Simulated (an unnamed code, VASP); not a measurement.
## TlCl: VASP beside the unnamed code

```
Tl Cl
1.0
     0.00000    3.21955    3.21955
     3.21955    0.00000    3.21955
     3.21955    3.21955    0.00000
Tl Cl
1 1
Direct
  0.00000 0.00000 0.00000
  0.50000 0.50000 0.50000
```

The cell comes from a database or a generator and needn't be the stable form of this composition.

Alike in both runs: task band structure; functional LDA; k mesh 7 × 7 × 7; occupations fermi-dirac, width 0.05 eV; no spin polarisation.

|  | VASP | unnamed code |
| --- | --- | --- |
| version | VASP 6.6.1 | unnamed code |
| potentials or method | VASP PAW LDA potentials, release 64 (Tl_d, Cl) | unnamed-code PAW |
| plane-wave cutoff (eV) | 520 | 420 |
| valence electrons in the cell | 20 | 20 |

The unnamed code gave:

- gap on the k mesh at the Fermi level (eV): 2.48
- least direct gap on the mesh (eV): 2.48
- gap along the band path (eV): 2.17
- pressure (GPa): -2.5

Estimate VASP's values.

gap on the k mesh at the Fermi level (eV): 2.46; least direct gap on the mesh (eV): 2.46; gap along the band path (eV): 2.14; pressure (GPa): -2.6.

Caveats: spin-orbit coupling is left out, which moves the levels of the heavy elements; the PAW data sets come from PBE, with cores solved anew for the run's functional, which leaves a small shift of forces and pressure (unnamed code).

Cost of the runs:

- unnamed code: 3.3 s of wall time on 2 threads of an Arm Neoverse V1, started by `dft run input.yaml --threads 2 --pin off --max-ram 5632MiB --backend cpu --events-out ev --progress --plain --runs-dir out`.

Each run was timed once on a host shared with other jobs, which can slow it. A run may also have computed things that aren't shown. The unnamed code was a development build.
